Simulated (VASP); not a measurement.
A run of VASP 6.6.1 is set up as follows.

The input INCAR:

```
SYSTEM = AgBr
ALGO = Normal
EDIFF = 1E-6
ENCUT = 520
GGA = PS
ISIF = 2
ISMEAR = 0
LASPH = .TRUE.
LCHARG = .FALSE.
LREAL = .FALSE.
LWAVE = .FALSE.
NBANDS = 16
NELM = 100
PREC = Accurate
SIGMA = 0.15
```

File KPOINTS:

```
k-points
0
G
  14 14 14
  0 0 0
```

Contents of POSCAR:

```
AgBr
1.0
    3.6040670000      0.0000000000      0.0000000000
    0.0000000000      3.6040670000      0.0000000000
    0.0000000000      0.0000000000      3.6040670000
Ag Br
1 1
Direct
    0.0000000000      0.0000000000      0.0000000000
    0.5000000000      0.5000000000      0.5000000000
```

Potentials or basis: VASP PAW PBE potentials, release 64 (Ag, Br).

Command:

```sh
$ cat potpaw_PBE.64/Ag/POTCAR potpaw_PBE.64/Br/POTCAR > POTCAR
$ mpirun -np 1 vasp_std > vasp.out
```

Problem. Predict the band gap on the k mesh.

Solution. None (metal or under the smearing width).

Problem. What does it give for the pressure?

Solution. -4.1 GPa.

Caveat: the PAW data sets were made with another functional, which shifts forces and pressure a little.

The PBEsol single point behind this (2 atoms in its input) took 47 s of wall time on one MPI rank of Intel Xeon Platinum 8488C (Sapphire Rapids). The host was shared with other jobs, which can slow a run.
